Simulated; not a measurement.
## Property card for PtPb

Computed with DFT PBE, scalar-relativistic, plane waves, PAW.

Settings: cutoff 420 eV, Γ-centred mesh 12×12×6 on the computed 4-atom cell, Gaussian smearing of 0.10 eV; no spin polarisation.

The structure is relaxed at this level of theory with its symmetry kept. Whether it is the stable form of this composition wasn't checked.

```cif
data_structure
_symmetry_space_group_name_H-M 'P6_3/mmc'
_symmetry_Int_Tables_number 194
_cell_length_a 3.8595
_cell_length_b 3.8595
_cell_length_c 7.2858
_cell_angle_alpha 90.000
_cell_angle_beta 90.000
_cell_angle_gamma 120.000
_cell_volume 93.99
loop_
_atom_site_label
_atom_site_type_symbol
_atom_site_symmetry_multiplicity
_atom_site_Wyckoff_symbol
_atom_site_fract_x
_atom_site_fract_y
_atom_site_fract_z
_atom_site_occupancy
Pt1 Pt 2 c 0.33333 0.66667 0.25000 1
Pb1 Pb 2 a 0.00000 0.00000 0.00000 1
```

| Item | Value |
| --- | --- |
| Space group | P6_3/mmc (No. 194) |
| Volume per atom | 23.50 Å³ |
| Formation energy from the elements' standard states (uncorrected) | +0.057 eV/atom |
| Kohn–Sham band gap | none (metal) |
| Density of states at the Fermi level | 1.98 states/eV per cell |
| Löwdin character within 0.5 eV of the Fermi level | Pt 5d 37 %, Pb 6p 36 %, Pb 6s 14 %, Pt 6s 10 % |
| Bulk modulus | 69 GPa |
| Its pressure derivative | 4.1 |
| Bader charges (e) | Pt (2 in the cell) -0.70, Pb (2 in the cell) 0.70 |

Spin-orbit coupling is left out, which matters for the bands of heavy elements.

Cost: 9 runs of about 6.7 core-minutes in all, on Intel Xeon Platinum 8488C (Sapphire Rapids) (shared hosts).